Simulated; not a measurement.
**Stress against strain in Zr**

```xyz
2
Lattice="3.2320 0.0000 0.0000 -1.6160 2.7990 0.0000 0.0000 0.0000 5.1470" Properties=species:S:1:pos:R:3 pbc="T T T"
Zr    0.0000    1.8660    1.2868
Zr    1.6160    0.9330    3.8603
```

Atoms are numbered in the order listed.

The cell is COD entry 9008523, as deposited and not checked against the literature; nothing was relaxed.

The calculation used DFT, PBE, all-electron LAPW, scalar-relativistic.

Settings: a Γ-centred 13×13×7 k mesh, Fermi–Dirac smearing of 0.08 eV, basis error target 1 meV/atom, no spin polarisation.

The strain is applied along the Cartesian axes of the cell as listed (γ is the engineering shear, twice εxy = εyz = εzx). Fractional coordinates are held (clamped ions).

σ is the change of stress from the unstrained cell, whose pressure is 0.51 GPa (positive in compression); in σ tension is positive, so slopes are stress–strain coefficients at that pressure. In a metal the k mesh adds noise.

Only quantities that a quadratic follows smoothly over the whole series are listed; rougher ones are left out.

```
      γ  σxy (GPa)  σyz (GPa)
-0.0300      -1.47      -0.83
-0.0200      -0.97      -0.54
 0.0000       0.00       0.00
 0.0100       0.45       0.24
 0.0200       0.88       0.46
 0.0300       1.29       0.65
```

Q: Fit the series and read off the stiffness at zero strain.

A: Least-squares fits y = p0 + p1 x + p2 x² to the rows give σxy (GPa): p1 = 46.1, p2 = -99; σyz (GPa): p1 = 24.8, p2 = -100.

Q: One run, at γ = -0.0100, is withheld. Predict its row.

A: The fits give -0.47, -0.26; the run gave -0.48, -0.26.

Timing: 7 timed runs behind this (inputs of 2 atoms) needed 21 s to 1.9 min of wall time each (median 1.7 min), on one thread of Arm Neoverse V2 (where recorded). Launch command of the longest: `dft run input.yaml --threads 1 --pin off --max-ram 3072MiB --backend cpu --events-out ev --progress --plain --runs-dir out`. Some hosts were shared with other jobs. The program was a development build.
